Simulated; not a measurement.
SnS (P2_1/m)

Method: DFT PBE+D3(BJ), scalar-relativistic, plane waves, PAW.

Plane waves to 420 eV, a k mesh through Γ of 10×10×6 on the computed 4-atom cell and Gaussian smearing (0.02 eV); no spin polarisation.

The structure is relaxed at this level of theory with its symmetry kept. This form isn't the usual stable structure of the compound.

```xyz
4
Lattice="4.0462 0.0000 -0.0306 0.0006 4.1043 0.0731 0.0431 1.7370 5.6787" Properties=species:S:1:pos:R:3 pbc="T T T"
Sn    1.0222    1.7389    1.3918
Sn    3.0678    4.1024    4.3294
S     1.0420    1.8632    4.0062
S     3.0480    3.9781    1.7150
```

| Property | Result |
| --- | --- |
| Space group | P2_1/m (No. 11) |
| Volume per atom | 23.45 Å³ |
| Kohn–Sham band gap | 0.16 eV, indirect from (0.000, 0.417, -0.336) to B |
| Löwdin character of the top 1 eV of the valence band | S 3p 58 %, Sn 5s 26 %, Sn 5p 13 % |
| Löwdin character of the lowest 1 eV of the conduction band | Sn 5p 65 %, S 3p 12 %, S 3s 10 %, Sn 5s 9 %, unprojected 4 % |
| Electron masses at the edge by Cartesian direction of the standard setting (m_e; degenerate bands sorted by energy; no spin-orbit coupling) | x: 1.6; y: 0.74; z: 0.074 |
| Hole masses at the edge by Cartesian direction of the standard setting (m_e; degenerate bands sorted by energy; no spin-orbit coupling) | x: 0.13; y: 0.059; z: 0.38 |
| Bader charges (e) | Sn (2 in the cell) 0.99, S (2 in the cell) -0.99 |

Time and hardware: 3 of the runs behind this (inputs of 4 atoms) needed 59 s to 3.1 min of wall time each, on one thread of Intel Xeon Platinum 8259CL (Skylake/Cascade Lake) or Intel Xeon at 2.5 GHz (Skylake/Cascade Lake). Among them: PBE+D3(BJ) single point, 3.1 min. The hosts were shared with other jobs. The program was a development build.
